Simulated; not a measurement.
# ThIr3B2 (ThB2Ir3-type): a single-point run

Wanted: a converged single-point run for ThIr3B2 (ThB2Ir3-type), and a check of what comes out. The structure is shown as the input types it.

Program: an electronic-structure code. Level of theory: DFT PBE, scalar-relativistic, plane waves, PAW. These are calculated values, not measurements.

14 further runs of the same task are left out: 14 set aside as unsound or not needed.

### Step 1. The starting structure

Symmetry: P6/mmm, No. 191, hexagonal system. Conventional cell: a = 5.454 Å, b = 5.454 Å, c = 3.224 Å, α = 90.00°, β = 90.00°, γ = 120.00°. Around Th (site symmetry 6/mmm) lie 6 B at 3.15 Å and 12 Ir at 3.17 Å and 2 Th at 3.22 Å. B (site symmetry -6m2) is surrounded by 6 Ir at 2.25 Å and 3 Th at 3.15 Å. Around Ir (site symmetry mmm) lie 4 B at 2.25 Å.

As a file:

```
Th B Ir
1.0
     5.45407    0.00000    0.00000
    -2.72704    4.72337    0.00000
     0.00000    0.00000    3.22400
Th B Ir
1 2 3
Cartesian
  0.0000 0.0000 0.0000
  0.0000 3.1489 0.0000
  2.7270 1.5745 0.0000
  2.7270 0.0000 1.6120
  1.3635 2.3617 1.6120
  -1.3635 2.3617 1.6120
```

### Step 2. Running it

File input.yaml:

```yaml
crystal:
  lattice:
    - [5.454072645103, 7.894089995426e-11, 0.0]
    - [-2.72703632262, 4.723365464706, 0.0]
    - [0.0, 0.0, 3.223995005002]
  atoms:
    - { symbol: Th, position: [1.606833040824e-35, 5.815425044025e-35, 0.0] }
    - { symbol: B, position: [0.3333333333333, 0.6666666666667, 0.0] }
    - { symbol: B, position: [0.6666666666667, 0.3333333333333, 0.0] }
    - { symbol: Ir, position: [0.5, 1.615587133893e-27, 0.5] }
    - { symbol: Ir, position: [0.5, 0.5, 0.5] }
    - { symbol: Ir, position: [0.0, 0.5, 0.5] }
basis:
  ecutwfc: 420
  ecutrho_ratio: 2
kpoints:
  mp_grid: { grid: [6, 6, 8] }
hamiltonian:
  xc: pbe
scf:
  occupations: { method: gaussian, width: 0.05 }
  max_iter: 80
output:
  forces: true
  stress: true
```

Started as:

```
> dft run input.yaml --threads 8 --pin off --max-ram 12288MiB --backend cpu --events-out ev --progress --plain --runs-dir out
```

**Question.** How will this run end, and is anything wrong with its input?

The program finished normally, with warnings (cutoff below recommended). Its log warns: «basis.ecutrho_ratio = 2 (ecutrho = 840 eV) is below the records' recommended 1680 eV»

In the input, basis.ecutrho_ratio is 2. What could go wrong: density grid too coarse. The run converged, but that does not make its result sound.

Run again and compare: set basis.ecutrho_ratio to 4.

Run times: of two timed runs behind this (inputs of 6 atoms), the shorter took 1.1 s of wall time and the longer 1.4 s, on 8 threads of Arm Neoverse V1. For example: PBE single point, 1.1 s. The hosts were shared, and the program was a development build.
